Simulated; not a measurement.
PRu (Pnma): electronic heat capacity and spin susceptibility from the density of states

Theory: DFT PBE, scalar-relativistic, plane waves, PAW.

Settings: cutoff 420 eV, Γ-centred mesh 6×12×6 on the computed 8-atom cell, Gaussian smearing of 0.10 eV; no spin polarisation.

Relaxed cell: Pnma, a = 5.552 Å, b = 3.157 Å, c = 6.202 Å, α = 90.00°, β = 90.00°, γ = 90.00°, 8 atoms in the primitive cell. Whether it is the stable form of this composition wasn't checked.

The density of states at the Fermi level is 5.660 states/eV in the cell of 8 atoms (4 formula units; both spins, tetrahedra on a 9×18×9 mesh).

Task: What Sommerfeld coefficient and Pauli susceptibility does this give?

Result: Per formula unit N(E_F) = 1.415 states/eV. γ = (π²/3) k_B² N(E_F) N_A = 2.357 mJ/(mol K²) per state/eV, so γ = 3.3 mJ/(mol K²), a mole of formula units. χ_P = μ_B² N(E_F) N_A = 3.23×10⁻⁵ emu/mol per state/eV gives 4.6×10⁻⁵ emu/mol. This is the bare band result: a measured γ of the same phase is as a rule larger by a factor 1 + λ from phonons and spin fluctuations, the spin part of χ is larger by the Stoner factor, and a measured χ also holds orbital and core terms. N(E_F) at one energy is sensitive to the mesh where the density of states has sharp peaks.

Cost: 1 run of about 3 core-minutes, on Intel Xeon (Skylake/Cascade Lake) (shared hosts).